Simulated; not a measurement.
A run of the program:

The input input.yaml:

```yaml
crystal:
  lattice:
    - [3.5280658036, 0.0, 0.0]
    - [-1.7640329018, 3.0553946121, 0.0]
    - [0.0, 0.0, 5.7730268628]
  atoms:
    - { symbol: Se, position: [0.3333333333, 0.6666666667, 0.24714899] }
    - { symbol: Se, position: [0.6666666667, 0.3333333333, 0.75285101] }
    - { symbol: Cr, position: [0.0, 0.0, 0.0], spin: 3.0 }
hamiltonian:
  xc: revpbe
  pseudopotentials: { kind: paw }
  dispersion: d4
magnetization:
  spin_polarized: true
kpoints:
  mp_grid: { grid: [9, 9, 5] }
scf:
  occupations: { method: fermi_dirac, width: 0.05 }
output:
  forces: true
  stress: true
relax:
  f_tol: 0.01
  max_steps: 40
  cell: { stress_tol: 0.05 }
```

Potentials or basis: built-in PAW.

The run is started by

```console
$ dft run input.yaml --threads 2 --pin off --max-ram 5632MiB --backend cpu --events-out ev --progress --plain --runs-dir out
```

Hardware: 2 threads of AMD EPYC 9R45 96-Core Processor (Zen 5), on a shared host.

**Question.** How long does it take, and how much memory?

**Answer.** Wall time 12 s on 2 threads of AMD EPYC 9R45 96-Core Processor (Zen 5) (shared host), peak memory 0.5 GiB. Counts: scf iterations 68, plane waves 1087, k points 50, bands 30, ion steps 7.
